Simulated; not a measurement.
# SnAs: pressure against volume, part 2 of 2

How stiff is SnAs, and at what volume does the pressure vanish? The cell is scaled evenly, atoms carried along, and solved with LAPW, PAW and all-electron datasets made for the crystal.

DFT PBE; a database cell (COD). «Crystal datasets» are all-electron PAW datasets made for this crystal.

## 7. Volume × 1.025, LAPW

The COD entry's cell or inner coordinates are ideal or old and differ from later refinements, so a difference from it is no clean test against experiment.

Input file input.yaml:

```yaml
crystal:
  lattice:
    - [0.0, 2.8639762712, 2.8639762712]
    - [2.8639762712, 0.0, 2.8639762712]
    - [2.8639762712, 2.8639762712, 0.0]
  atoms:
    - { symbol: Sn, position: [0.0, 0.0, 0.0] }
    - { symbol: As, position: [0.5, 0.5, 0.5] }
kpoints:
  mp_grid: { grid: [11, 11, 11] }
scf:
  occupations: { method: fermi_dirac, width: 0.05 }
hamiltonian:
  xc: pbe
  pseudopotentials: { kind: all_electron, lapw: { basis_error: 0.0005 } }
output:
  forces: true
  stress: true
  eigenvalues: true
```

Run with:

```sh
$ dft run input.yaml --threads 1 --pin off --max-ram 2048MiB --backend cpu --events-out ev --progress --plain --runs-dir out
```

The program printed, cut to the lines that bear on the results:

```text
LAPW: plane waves up to 7.960 Å⁻¹, error target 5.0e-4 eV per atom; small_component_spin mean_spin; As in spheres of 1.385 Å, 23 of its electrons in bands, Dirac shells []; Sn in spheres of 1.479 Å, 22 of its electrons in bands, Dirac shells []
[...]
Pseudopotentials: kind: all_electron
Pseudopotential: Sn, LAPW, valence charge 22, Koelling and Harmon's equation, gaussian nucleus
Pseudopotential: As, LAPW, valence charge 23, Koelling and Harmon's equation, gaussian nucleus
Functional definition: PBE
[...]
Crystal: 2 atoms, lattice volume = 46.983 Å³
Basis set: ecut = 241.40218816635505 eV, 411 PW (Γ), exchange–correlation at level 2
Bands: 27, of which v1, the nominal top of the filled ones, is band 23 counted from 1 (22 counted from 0)
Symmetry: 48 space group operations
Space group: Fm-3m (ITA 225), of the structure as read, at distance tolerance 3.6e-5 Å
k-points: 56 of 1331
[...]
SCF iter   1: F=—  HF=-229613.572413 eV  |F-HF|=—  |Δ(HF+E_count)|=         —  Δρ=1.99e-2  dr2=3.40e-1  ethr=7.54e-4  ⟨swp⟩=2.3  Hψ=9637  notcnv=0
[...]
SCF iter  10: F=-229613.470170 eV  HF=-229613.470170 eV  |F-HF|=1.14e-9  |Δ(HF+E_count)|=   6.14e-9  Δρ=2.17e-6  dr2=1.64e-9  ethr=2.75e-10  ⟨swp⟩=2.0  Hψ=4420  notcnv=0
[...]
SCF converged after 10 iterations
Free energy (F): -229613.470170 eV
[...]
E sigma→0 (E₀):  -229613.467996 eV
Entropy (-TS):   -0.004348 eV (-2.174 meV/atom)
Fermi energy:    13.116088 eV
[...]
--- Forces (eV/Å), atoms counted from 1 ---
  atom   1  Sn     0.00000000     0.00000000     0.00000000
  atom   2  As    -0.00000000     0.00000000    -0.00000000
[...]
--- Stress (GPa, compression-positive) ---
        2.755860      -0.000000       0.000000
       -0.000000       2.755860       0.000000
        0.000000       0.000000       2.755860
  P = ⅓ Tr σ = 2.7559 GPa (27.559 kbar)
--- Band table (eV; the first three rows and the last of 56) ---
[...]
```

Run time: 16 s. Hardware: 1 thread, shared host.

Read from it: pressure 2.76 GPa; no gap.

## 8. Volume × 1.025, PAW

Edit input.yaml of step 7 so:

```diff
@@ -14,3 +14,3 @@
   xc: pbe
-  pseudopotentials: { kind: all_electron, lapw: { basis_error: 0.0005 } }
+  pseudopotentials: { kind: paw }
 output:
@@ -19 +19,6 @@
   eigenvalues: true
+  efg: { contact_densities: true }
+  write_density: true
+  write_potential: true
+  elf: true
+  volumetric_format: npy
```

Run with:

```sh
$ dft run input.yaml --threads 1 --pin off --max-ram 2048MiB --backend cpu --events-out ev --progress --plain --runs-dir out
```

The program printed, cut to the lines that bear on the results:

```text
Sn: output.efg is read without spin–orbit coupling, which moves field gradients at and beside such atoms by some per cent and up to a factor of two; PAW files take it under magnetization.noncollinear and magnetization.spin_orbit
[...]
[... 4 set-up lines as earlier in the session ...]
[...]
Crystal: 2 atoms, lattice volume = 46.983 Å³
Basis set: ecut = 420 eV, 941 PW (Γ), exchange–correlation on 60×60×60 points (8 copies of the dense FFT grid, shifted against one another)
Bands: 19, of which v1, the nominal top of the filled ones, is band 15 counted from 1 (14 counted from 0)
[... 2 set-up lines as earlier in the session ...]
k-points: 56 of 1331
[...]
  atom   1  Sn    -0.00000000     0.00000000     0.00000000
  atom   2  As     0.00000000    -0.00000000     0.00000000
[...]
--- Stress (GPa, compression-positive) ---
        2.757502       0.000000      -0.000000
       -0.000000       2.757502       0.000000
        0.000000       0.000000       2.757502
  P = ⅓ Tr σ = 2.7575 GPa (27.575 kbar)
--- PAW observables at the nuclei: V_zz in 10²¹ V/m², potentials from the cell's mean, atoms counted from 1 ---
  atom   1  Sn V_zz =    -0.000000   η = 0.0000   by run symmetry: forbidden
            electrostatic potential = -8173.785315 V   contact ρ = 1236406.970530 e/Å³
  atom   2  As V_zz =    +0.000000   η = 0.0000   by run symmetry: forbidden
            electrostatic potential = -4517.851080 V   contact ρ = 235511.053677 e/Å³
--- Band table (eV; the first three rows and the last of 56) ---
  k-point 0: bands = ["-24.4417", "-24.4417", "-24.4355", "-24.4355", "-24.4355", "-10.5183", "-10.5183", "-10.5105", "-10.5105", "-10.5105", "-2.1023", "8.3903", "9.9653", "9.9653", "9.9653", "16.5432", "16.5432", "16.5432", "17.0986"]
[...]
```

Wall time 5.1 s (1 thread, shared host).

Read from it: pressure 2.76 GPa; no gap.

## 9. Volume × 1.05, LAPW

Input file input.yaml:

```yaml
crystal:
  lattice:
    - [0.0, 2.8870738515, 2.8870738515]
    - [2.8870738515, 0.0, 2.8870738515]
    - [2.8870738515, 2.8870738515, 0.0]
  atoms:
    - { symbol: Sn, position: [0.0, 0.0, 0.0] }
    - { symbol: As, position: [0.5, 0.5, 0.5] }
kpoints:
  mp_grid: { grid: [11, 11, 11] }
scf:
  occupations: { method: fermi_dirac, width: 0.05 }
hamiltonian:
  xc: pbe
  pseudopotentials: { kind: all_electron, lapw: { basis_error: 0.0005 } }
output:
  forces: true
  stress: true
  eigenvalues: true
```

Run with:

```sh
$ dft run input.yaml --threads 1 --pin off --max-ram 2048MiB --backend cpu --events-out ev --progress --plain --runs-dir out
```

The program printed, cut to the lines that bear on the results:

```text
LAPW: plane waves up to 7.877 Å⁻¹, error target 5.0e-4 eV per atom; small_component_spin mean_spin; As in spheres of 1.395 Å, 23 of its electrons in bands, Dirac shells []; Sn in spheres of 1.492 Å, 22 of its electrons in bands, Dirac shells []
[...]
[... 4 set-up lines as earlier in the session ...]
[...]
Crystal: 2 atoms, lattice volume = 48.129 Å³
Basis set: ecut = 236.40353868290572 eV, 411 PW (Γ), exchange–correlation at level 2
Bands: 27, of which v1, the nominal top of the filled ones, is band 23 counted from 1 (22 counted from 0)
[... 2 set-up lines as earlier in the session ...]
k-points: 56 of 1331
[...]
SCF iter   1: F=—  HF=-229613.585597 eV  |F-HF|=—  |Δ(HF+E_count)|=         —  Δρ=1.95e-2  dr2=3.39e-1  ethr=7.54e-4  ⟨swp⟩=2.3  Hψ=9624  notcnv=0
[...]
SCF iter  10: F=-229613.483497 eV  HF=-229613.483497 eV  |F-HF|=1.25e-9  |Δ(HF+E_count)|=   6.00e-9  Δρ=2.29e-6  dr2=1.95e-9  ethr=2.97e-10  ⟨swp⟩=2.0  Hψ=4429  notcnv=0
[...]
SCF converged after 10 iterations
Free energy (F): -229613.483497 eV
[...]
E sigma→0 (E₀):  -229613.481240 eV
Entropy (-TS):   -0.004516 eV (-2.258 meV/atom)
Fermi energy:    12.669339 eV
[...]
--- Forces (eV/Å), atoms counted from 1 ---
  atom   1  Sn    -0.00000000     0.00000000     0.00000000
  atom   2  As     0.00000000    -0.00000000     0.00000000
[...]
--- Stress (GPa, compression-positive) ---
        1.013632      -0.000000       0.000000
       -0.000000       1.013632      -0.000000
        0.000000      -0.000000       1.013632
  P = ⅓ Tr σ = 1.0136 GPa (10.136 kbar)
--- Band table (eV; the first three rows and the last of 56) ---
[...]
```

Run time: 16 s. Hardware: 1 thread, shared host.

Read from it: pressure 1.01 GPa; no gap.

## 10. Volume × 1.05, PAW

Edit input.yaml of step 9 so:

```diff
@@ -14,3 +14,3 @@
   xc: pbe
-  pseudopotentials: { kind: all_electron, lapw: { basis_error: 0.0005 } }
+  pseudopotentials: { kind: paw }
 output:
@@ -19 +19,2 @@
   eigenvalues: true
+  efg: { contact_densities: true }
```

Run with:

```sh
$ dft run input.yaml --threads 1 --pin off --max-ram 2048MiB --backend cpu --events-out ev --progress --plain --runs-dir out
```

The program printed, cut to the lines that bear on the results:

```text
Sn: output.efg is read without spin–orbit coupling, which moves field gradients at and beside such atoms by some per cent and up to a factor of two; PAW files take it under magnetization.noncollinear and magnetization.spin_orbit
[...]
[... 4 set-up lines as earlier in the session ...]
[...]
Crystal: 2 atoms, lattice volume = 48.129 Å³
Basis set: ecut = 420 eV, 941 PW (Γ), exchange–correlation on 60×60×60 points (8 copies of the dense FFT grid, shifted against one another)
Bands: 19, of which v1, the nominal top of the filled ones, is band 15 counted from 1 (14 counted from 0)
[... 2 set-up lines as earlier in the session ...]
k-points: 56 of 1331
[...]
  atom   1  Sn    -0.00000000     0.00000000    -0.00000000
  atom   2  As     0.00000000    -0.00000000     0.00000000
[...]
--- Stress (GPa, compression-positive) ---
        1.013051      -0.000000      -0.000000
        0.000000       1.013051       0.000000
       -0.000000       0.000000       1.013051
  P = ⅓ Tr σ = 1.0131 GPa (10.131 kbar)
--- PAW observables at the nuclei: V_zz in 10²¹ V/m², potentials from the cell's mean, atoms counted from 1 ---
  atom   1  Sn V_zz =    -0.000000   η = 0.0000   by run symmetry: forbidden
            electrostatic potential = -8173.350145 V   contact ρ = 1236408.900916 e/Å³
  atom   2  As V_zz =    +0.000000   η = 0.0000   by run symmetry: forbidden
            electrostatic potential = -4517.430982 V   contact ρ = 235511.698639 e/Å³
--- Band table (eV; the first three rows and the last of 56) ---
  k-point 0: bands = ["-24.7997", "-24.7997", "-24.7942", "-24.7942", "-24.7942", "-10.8820", "-10.8820", "-10.8753", "-10.8753", "-10.8753", "-2.2954", "7.8447", "9.6188", "9.6188", "9.6188", "16.0556", "16.0556", "16.0556", "16.7245"]
[...]
```

Wall time 4.5 s (1 thread, shared host).

In short: pressure 1.01 GPa; no gap.

## 11. Volume × 1.05, crystal datasets

Edit input.yaml of step 10 so:

```diff
@@ -14,3 +14,3 @@
   xc: pbe
-  pseudopotentials: { kind: paw }
+  pseudopotentials: { kind: all_electron, datasets: crystal }
 output:
```

Run with:

```sh
$ dft run input.yaml --threads 1 --pin off --max-ram 2048MiB --backend cpu --events-out ev --progress --plain --runs-dir out
```

The program printed, cut to the lines that bear on the results:

```text
[...]
Sn: output.efg is read without spin–orbit coupling, which moves field gradients at and beside such atoms by some per cent and up to a factor of two; PAW files take it under magnetization.noncollinear and magnetization.spin_orbit
[...]
[... 1 set-up line as earlier in the session ...]
Pseudopotential: Sn, paw, valence charge 14, recommended cutoff 240 eV (normal), Koelling and Harmon's equation, gaussian nucleus
Pseudopotential: As, paw, valence charge 15, recommended cutoff 240 eV (normal), Koelling and Harmon's equation, gaussian nucleus
[... 1 set-up line as earlier in the session ...]
[...]
Crystal: 2 atoms, lattice volume = 48.129 Å³
Basis set: ecut = 240 eV, 411 PW (Γ), exchange–correlation on 48×48×48 points (8 copies of the dense FFT grid, shifted against one another)
Bands: 14, of which v1, the nominal top of the filled ones, is band 10 counted from 1 (9 counted from 0)
[... 1 set-up line as earlier in the session ...]
[...]
  atom   1  Sn    -0.00000000    -0.00000000     0.00000000
  atom   2  As     0.00000000    -0.00000000    -0.00000000
[...]
--- Stress (GPa, compression-positive) ---
        1.012949       0.000000      -0.000000
        0.000000       1.012949       0.000000
       -0.000000      -0.000000       1.012949
  P = ⅓ Tr σ = 1.0129 GPa (10.129 kbar)
  It holds what live shells' own plane waves past their cutoff add
--- PAW observables at the nuclei: V_zz in 10²¹ V/m², potentials from the cell's mean, atoms counted from 1 ---
  atom   1  Sn V_zz =    -0.000000   η = 0.0000   by run symmetry: forbidden
            electrostatic potential = -8173.280434 V   contact ρ = 1236321.011989 e/Å³
  atom   2  As V_zz =    -0.000000   η = 0.0000   by run symmetry: forbidden
            electrostatic potential = -4517.378442 V   contact ρ = 235583.017816 e/Å³
--- Band table (eV; the first three rows and the last of 56) ---
  k-point 0: bands = ["-8.9361", "-8.9361", "-8.9293", "-8.9293", "-8.9293", "-0.3431", "9.7972", "11.5703", "11.5703", "11.5703", "18.0073", "18.0073"]
[...]
```

Wall time 7.5 s (1 thread, shared host).

Result: pressure 1.01 GPa; no gap.

## 12. The equation of state

The rows at scale 1 come from earlier runs of the unscaled cell with the same settings.

```
          method  volume (Å³/atom)  F above the lowest (meV/atom)  pressure (GPa)
            LAPW            21.772                           70.7            9.67
            LAPW            22.345                           41.0            7.04
            LAPW            22.918                           20.0            4.75
            LAPW            23.491                            6.7            2.76
            LAPW            24.064                            0.0            1.01
             PAW            21.772                           70.8            9.68
             PAW            22.345                           41.0            7.05
             PAW            22.918                           20.0            4.76
             PAW            23.491                            6.7            2.76
             PAW            24.064                            0.0            1.01
crystal datasets            21.772                              –            9.67
crystal datasets            22.918                              –            4.75
crystal datasets            24.064                              –            1.01
```

## 13. Results

What follows sums up all 2 parts.

| quantity | value |
| --- | --- |
| pressure at 21.77 Å³/atom (LAPW) | 9.67 GPa |
| pressure at 24.06 Å³/atom (LAPW) | 1.01 GPa |

What this shows: Over this range the mean stiffness −dP/dlnV is 86 GPa by LAPW; the pressure keeps one sign, so equilibrium lies outside the range. No thermal or zero-point expansion is included.
